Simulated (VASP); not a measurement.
# Fe (P6_3/mmc) in VASP: a series of runs

One crystal, Fe, is run at these levels: LDA+U, PBE+U; tasks: band structure.

All numbers are computed with VASP 6.6.1; they aren't measurements. Logs are shortened: lines on timing, memory, paths and dates and some standing lists are left out, and cuts for length are marked.

### 1 The crystal as given

It takes space group P6_3/mmc (No. 194, hexagonal). The conventional cell has a = 2.434 Å, b = 2.434 Å, c = 3.842 Å, α = 90.00°, β = 90.00°, γ = 120.00°. Fe (site symmetry -6m2) has 12 Fe at 2.38 to 2.43 Å as nearest neighbours.

This isn't the form of Fe at room conditions, which is bcc.

### 2 Band structure, LDA+U, collinear spin, antiferromagnetic start

Input file POSCAR:

```
Fe
2.4342
    0.999982575507      0.000000000000      0.000000000000
   -0.499991287774      0.866010313738      0.000000000000
    0.000000000000      0.000000000000      1.578315039849
Fe
2
Direct
    0.6666666667      0.3333333333      0.7500000000
    0.3333333333      0.6666666667      0.2500000000
```

Input file INCAR.step1:

```
SYSTEM = Fe
ALGO     = Normal         ! electronic algorithm
EDIFF    = 1E-7           ! SCF threshold, eV
ENCUT    = 350            ! plane-wave cutoff, eV
ISIF     = 2              ! what is computed and relaxed
ISMEAR   = 1              ! smearing method
ISPIN    = 2              ! spin polarisation
ISYM     = 1            
LASPH    = .TRUE.         ! aspherical terms in the spheres
LCHARG   = .TRUE.         ! write CHGCAR
LDAU     = .TRUE.         ! DFT+U
LDAUJ    = 1            
LDAUL    = 2              ! shell
LDAUPRINT= 1            
LDAUTYPE = 1            
LDAUU    = 1              ! U, eV
LMAXMIX  = 4              ! l up to which the mixer works
LORBIT   = 11             ! projections on sites
LREAL    = .FALSE.        ! projectors in reciprocal space
LWAVE    = .FALSE.        ! write WAVECAR
MAGMOM   = 3 -3           ! initial moments
NBANDS   = 19             ! bands
NELM     = 150            ! most SCF steps
PREC     = Accurate       ! precision mode
SIGMA    = 0.1            ! smearing width, eV
```

Input file KPOINTS.step1:

```
k-points
0
G
  12 12 7
  0 0 0
```

Input file INCAR.step2:

```
SYSTEM = Fe
ALGO     = Normal         ! electronic algorithm
EDIFF    = 1E-7           ! SCF threshold, eV
ENCUT    = 350            ! plane-wave cutoff, eV
ICHARG   = 11             ! starting density
ISIF     = 2              ! what is computed and relaxed
ISMEAR   = 0              ! smearing method
ISPIN    = 2              ! spin polarisation
ISYM     = 1            
LASPH    = .TRUE.         ! aspherical terms in the spheres
LCHARG   = .FALSE.        ! write CHGCAR
LDAU     = .TRUE.         ! DFT+U
LDAUJ    = 1            
LDAUL    = 2              ! shell
LDAUPRINT= 1            
LDAUTYPE = 1            
LDAUU    = 1              ! U, eV
LMAXMIX  = 4              ! l up to which the mixer works
LORBIT   = 11             ! projections on sites
LREAL    = .FALSE.        ! projectors in reciprocal space
LWAVE    = .FALSE.        ! write WAVECAR
MAGMOM   = 3 -3           ! initial moments
NBANDS   = 19             ! bands
NELM     = 150            ! most SCF steps
PREC     = Accurate       ! precision mode
SIGMA    = 0.05           ! smearing width, eV
```

Input file KPOINTS.step2:

```
path GMKGALHA,LM,KH
20
line-mode
reciprocal
 0.0000000000  0.0000000000  0.0000000000  G
 0.5000000000  0.0000000000  0.0000000000  M

 0.5000000000  0.0000000000  0.0000000000  M
 0.3333333333  0.3333333333  0.0000000000  K

 0.3333333333  0.3333333333  0.0000000000  K
 0.0000000000  0.0000000000  0.0000000000  G

 0.0000000000  0.0000000000  0.0000000000  G
 0.0000000000  0.0000000000  0.5000000000  A

 0.0000000000  0.0000000000  0.5000000000  A
 0.5000000000  0.0000000000  0.5000000000  L

 0.5000000000  0.0000000000  0.5000000000  L
 0.3333333333  0.3333333333  0.5000000000  H

 0.3333333333  0.3333333333  0.5000000000  H
 0.0000000000  0.0000000000  0.5000000000  A

 0.5000000000  0.0000000000  0.5000000000  L
 0.5000000000  0.0000000000  0.0000000000  M

 0.3333333333  0.3333333333  0.0000000000  K
 0.3333333333  0.3333333333  0.5000000000  H
```

Potentials or basis: VASP PAW LDA potentials, release 64 (Fe).

Started as:

```
$ cat potpaw_LDA.64/Fe/POTCAR > POTCAR
$ cp INCAR.step1 INCAR
$ cp KPOINTS.step1 KPOINTS
$ mpirun -np 1 vasp_std > vasp.out
$ cp INCAR.step2 INCAR
$ cp KPOINTS.step2 KPOINTS
$ mpirun -np 1 vasp_std > vasp.out
```

OUTCAR:

```text
SYSTEM = Fe
   EDIFF = 1E-7
   ENCUT = 350
   ICHARG = 11
   ISIF = 2
   ISMEAR = 0
   ISPIN = 2
   ISYM = 1
   LASPH = .TRUE.
   LORBIT = 11
   LREAL = .FALSE.
   NELM = 150
   PREC = Accurate

 ion  position               nearest neighbor table
   1  0.667  0.333  0.750-   2 2.38   2 2.38   2 2.38   2 2.38   2 2.38   2 2.38
   2  0.333  0.667  0.250-   1 2.38   1 2.38   1 2.38   1 2.38   1 2.38   1 2.38

  LATTYP: Found a hexagonal cell.
 ALAT       =     2.4341575853
 C/A-ratio  =     1.5783425417

  Lattice vectors:

 A1 = (   2.4341575853,   0.0000000000,   0.0000000000)
 A2 = (  -1.2170787927,   2.1080423057,   0.0000000000)
 A3 = (   0.0000000000,   0.0000000000,   3.8419344700)

Analysis of symmetry for initial positions (statically):
=====================================================================
 Subroutine PRICEL returns:
 Original cell was already a primitive cell.

 Routine SETGRP: Setting up the symmetry group for a
 hexagonal supercell.

 Subroutine GETGRP returns: Found 24 space group operations
 (whereof 12 operations were pure point group operations)
 out of a pool of 24 trial point group operations.

The static configuration has the point symmetry D_3d.
 The point group associated with its full space group is D_6h.

Analysis of symmetry for dynamics (positions and initial velocities):
=====================================================================
 Subroutine PRICEL returns:
 Original cell was already a primitive cell.

 Routine SETGRP: Setting up the symmetry group for a
 hexagonal supercell.

 Subroutine GETGRP returns: Found 24 space group operations
 (whereof 12 operations were pure point group operations)
 out of a pool of 24 trial point group operations.

The dynamic configuration has the point symmetry D_3d.
 The point group associated with its full space group is D_6h.

Analysis of structural, dynamic, and magnetic symmetry:
=====================================================================
 Subroutine PRICEL returns:
 Original cell was already a primitive cell.

 Routine SETGRP: Setting up the symmetry group for a
 hexagonal supercell.

 Subroutine GETGRP returns: Found 24 space group operations
 (whereof 12 operations were pure point group operations)
 out of a pool of 24 trial point group operations.

The overall configuration has the point symmetry D_3d.
 The point group associated with its full space group is D_6h.

 Subroutine INISYM returns: Found 24 space group operations
 (whereof 12 operations are pure point group operations),
 and found     1 'primitive' translations

----------------------------------------------------------------------------------------

                                     Primitive cell

  volume of cell :      19.7141

  direct lattice vectors                    reciprocal lattice vectors
     2.434157585  0.000000000  0.000000000     0.410819746  0.237186891  0.000000000
    -1.217078793  2.108042306  0.000000000     0.000000000  0.474373781  0.000000000
     0.000000000  0.000000000  3.841934470     0.000000000  0.000000000  0.260285543

  length of vectors
[... 128 lines left out ...]

spin component  2

  0.6403  0.0000  0.0000 -0.0000 -0.0000
  0.0000  0.6458  0.0000 -0.0000  0.0000
  0.0000  0.0000  0.6346 -0.0000  0.0000
 -0.0000 -0.0000 -0.0000  0.6458  0.0000
 -0.0000  0.0000  0.0000  0.0000  0.6403

 occupancies and eigenvectors

  o =  0.6346  v =  0.0000  0.0000  0.0000  0.0000  0.0000 -0.0000 -0.0000  1.0000  0.0000 -0.0000      0.0000  0.0000  0.0000  0.0000  0.0000  0.0000  0.0000  0.0000  0.0000  0.0000
  o =  0.6346  v = -0.0000 -0.0000  1.0000  0.0000 -0.0000  0.0000  0.0000  0.0000  0.0000  0.0000      0.0000  0.0000  0.0000  0.0000  0.0000  0.0000  0.0000  0.0000  0.0000  0.0000
  o =  0.6403  v =  0.0000  0.0000  0.0000  0.0000  0.0000 -0.1845  0.0000 -0.0000  0.0000 -0.9828      0.0000  0.0000  0.0000  0.0000  0.0000  0.0000  0.0000  0.0000  0.0000  0.0000
  o =  0.6403  v =  0.0000  0.0000  0.0000  0.0000  0.0000  0.9828  0.0000  0.0000  0.0000 -0.1845      0.0000  0.0000  0.0000  0.0000  0.0000  0.0000  0.0000  0.0000  0.0000  0.0000
  o =  0.6403  v =  0.9824  0.0000  0.0000 -0.0000  0.1866  0.0000  0.0000  0.0000  0.0000  0.0000      0.0000  0.0000  0.0000  0.0000  0.0000  0.0000  0.0000  0.0000  0.0000  0.0000
  o =  0.6403  v =  0.1866 -0.0000 -0.0000  0.0000 -0.9824  0.0000  0.0000  0.0000  0.0000  0.0000      0.0000  0.0000  0.0000  0.0000  0.0000  0.0000  0.0000  0.0000  0.0000  0.0000
  o =  0.6458  v =  0.0000  0.0000  0.0000  0.0000  0.0000 -0.0000  0.5791  0.0000  0.8152  0.0000      0.0000  0.0000  0.0000  0.0000  0.0000  0.0000  0.0000  0.0000  0.0000  0.0000
  o =  0.6458  v =  0.0000  0.0000  0.0000  0.0000  0.0000  0.0000  0.8152  0.0000 -0.5791  0.0000      0.0000  0.0000  0.0000  0.0000  0.0000  0.0000  0.0000  0.0000  0.0000  0.0000
  o =  0.6458  v = -0.0000  0.5791  0.0000  0.8152 -0.0000  0.0000  0.0000  0.0000  0.0000  0.0000      0.0000  0.0000  0.0000  0.0000  0.0000  0.0000  0.0000  0.0000  0.0000  0.0000
  o =  0.6458  v =  0.0000  0.8152  0.0000 -0.5791 -0.0000  0.0000  0.0000  0.0000  0.0000  0.0000      0.0000  0.0000  0.0000  0.0000  0.0000  0.0000  0.0000  0.0000  0.0000  0.0000

atom =   2  type =  1  l = 2

 onsite density matrix

spin component  1

  0.6403 -0.0000  0.0000  0.0000 -0.0000
 -0.0000  0.6458  0.0000 -0.0000  0.0000
  0.0000  0.0000  0.6346 -0.0000  0.0000
  0.0000 -0.0000 -0.0000  0.6458 -0.0000
 -0.0000  0.0000  0.0000 -0.0000  0.6403

spin component  2

  0.6403 -0.0000  0.0000  0.0000 -0.0000
 -0.0000  0.6458  0.0000 -0.0000  0.0000
  0.0000  0.0000  0.6346 -0.0000  0.0000
  0.0000 -0.0000 -0.0000  0.6458 -0.0000
 -0.0000  0.0000  0.0000 -0.0000  0.6403

 occupancies and eigenvectors

  o =  0.6346  v =  0.0000  0.0000 -1.0000 -0.0000  0.0000  0.0000  0.0000  0.0000  0.0000  0.0000      0.0000  0.0000  0.0000  0.0000  0.0000  0.0000  0.0000  0.0000  0.0000  0.0000
  o =  0.6346  v =  0.0000  0.0000  0.0000  0.0000  0.0000  0.0000 -0.0000 -1.0000 -0.0000  0.0000      0.0000  0.0000  0.0000  0.0000  0.0000  0.0000  0.0000  0.0000  0.0000  0.0000
  o =  0.6403  v =  0.9869 -0.0000  0.0000  0.0000  0.1612  0.0000  0.0000  0.0000  0.0000  0.0000      0.0000  0.0000  0.0000  0.0000  0.0000  0.0000  0.0000  0.0000  0.0000  0.0000
  o =  0.6403  v =  0.1612  0.0000 -0.0000 -0.0000 -0.9869  0.0000  0.0000  0.0000  0.0000  0.0000      0.0000  0.0000  0.0000  0.0000  0.0000  0.0000  0.0000  0.0000  0.0000  0.0000
  o =  0.6403  v =  0.0000  0.0000  0.0000  0.0000  0.0000  0.9804 -0.0000  0.0000  0.0000  0.1970      0.0000  0.0000  0.0000  0.0000  0.0000  0.0000  0.0000  0.0000  0.0000  0.0000
  o =  0.6403  v =  0.0000  0.0000  0.0000  0.0000  0.0000  0.1970  0.0000 -0.0000 -0.0000 -0.9804      0.0000  0.0000  0.0000  0.0000  0.0000  0.0000  0.0000  0.0000  0.0000  0.0000
  o =  0.6458  v =  0.0000  0.5791  0.0000  0.8152  0.0000  0.0000  0.0000  0.0000  0.0000  0.0000      0.0000  0.0000  0.0000  0.0000  0.0000  0.0000  0.0000  0.0000  0.0000  0.0000
  o =  0.6458  v =  0.0000 -0.8152 -0.0000  0.5791 -0.0000  0.0000  0.0000  0.0000  0.0000  0.0000      0.0000  0.0000  0.0000  0.0000  0.0000  0.0000  0.0000  0.0000  0.0000  0.0000
  o =  0.6458  v =  0.0000  0.0000  0.0000  0.0000  0.0000  0.0000  0.5791 -0.0000  0.8152  0.0000      0.0000  0.0000  0.0000  0.0000  0.0000  0.0000  0.0000  0.0000  0.0000  0.0000
  o =  0.6458  v =  0.0000  0.0000  0.0000  0.0000  0.0000  0.0000 -0.8152  0.0000  0.5791 -0.0000      0.0000  0.0000  0.0000  0.0000  0.0000  0.0000  0.0000  0.0000  0.0000  0.0000

 number of electron      15.9999983 magnetization       0.0000000

 Free energy of the ion-electron system (eV)
  ---------------------------------------------------
  ext. energy  EPLUGINS =         0.00000000
  ---------------------------------------------------
  free energy    TOTEN  =       -19.09548601 eV

  energy without entropy =      -19.09295751  energy(sigma->0) =      -19.09422176

 E-fermi :   7.2988     XC(G=0): -14.2679

 val. band max:        7.2927883135   @ k =   0.0000   0.0000   0.4211
 cond. band min:       7.3221400082   @ k =   0.0175   0.0175   0.0000
 fundamental gap:      0.0293516947
 Fermi energy:         7.2987569016

 spin component 1

 k-point     1 :       0.0000    0.0000    0.0000
  band No.  band energies     occupation
      1      -1.9049      1.00000
      2       2.0117      1.00000
      3       5.4082      1.00000
      4       5.4082      1.00000
      5       5.5546      1.00000
      6       5.9032      1.00000
[... 1049 lines left out ...]
     18      30.1173      0.00000
     19      32.5649      0.00000

 [... further k-points ...]

------------------------ aborting loop because EDIFF is reached ----------------------------------------

  FORCE on cell =-STRESS in cart. coord.  units (eV):
  Direction    XX          YY          ZZ          XY          YZ          ZX
  --------------------------------------------------------------------------------------
  -------------------------------------------------------------------------------------
  Total        1.7420335      1.7420335      2.9331369     -0.0000000      0.0000000     -0.0000000
  in kB      141.5758273    141.5758273    238.3773258     -0.0000000      0.0000000     -0.0000000
  external PRESSURE =     173.8429935 kB  Pullay stress =       0.0000000 kB

 VOLUME and BASIS-vectors are now :
 -----------------------------------------------------------------------------
  energy-cutoff  :      350.00
  volume of cell :       19.71
      direct lattice vectors                 reciprocal lattice vectors
     2.434157585  0.000000000  0.000000000     0.410819746  0.237186891  0.000000000
    -1.217078793  2.108042306  0.000000000     0.000000000  0.474373781  0.000000000
     0.000000000  0.000000000  3.841934470     0.000000000  0.000000000  0.260285543

 POSITION                                       TOTAL-FORCE (eV/Angst)
 -----------------------------------------------------------------------------------
      1.21708      0.70268      2.88145        -0.000000     -0.000000      0.000000
     -0.00000      1.40536      0.96048         0.000000      0.000000      0.000000
 -----------------------------------------------------------------------------------
    total drift:                               -0.000000      0.000000     -0.000000

  FREE ENERGIE OF THE ION-ELECTRON SYSTEM (eV)
  ---------------------------------------------------
  free  energy   TOTEN  =       -19.0954860142 eV

  energy  without entropy=      -19.0929575113  energy(sigma->0) =      -19.09422176

 total charge

# of ion       s       p       d       tot
------------------------------------------
    1        0.554   0.621   6.439   7.614
    2        0.554   0.621   6.439   7.614
--------------------------------------------------
tot          1.109   1.241  12.879  15.228

 magnetization (x)

# of ion       s       p       d       tot
------------------------------------------
    1        0.000   0.000   0.000   0.000
    2       -0.000  -0.000  -0.000  -0.000
--------------------------------------------------
tot          0.000   0.000   0.000   0.000
```

Run time: 64 s. Hardware: 1 thread of Intel Xeon Platinum 8259CL at 2.50GHz (Skylake/Cascade Lake), shared host; peak memory 0.16 GiB.

These settings aren't checked as converged: the numbers below hold their error.

What came out:

```yaml
Band_gap_along_the_path: none (metal or under the smearing width)
Net_moment: 0.00 μB per cell
```

Caveat: the log is that of the step along the path at fixed density, whose energy, stress, charges and moments have no meaning; the starting moments collapsed, and a magnetic state may lie lower; the U is typed as a test and isn't derived for this compound.

[end of part 1 of 2]
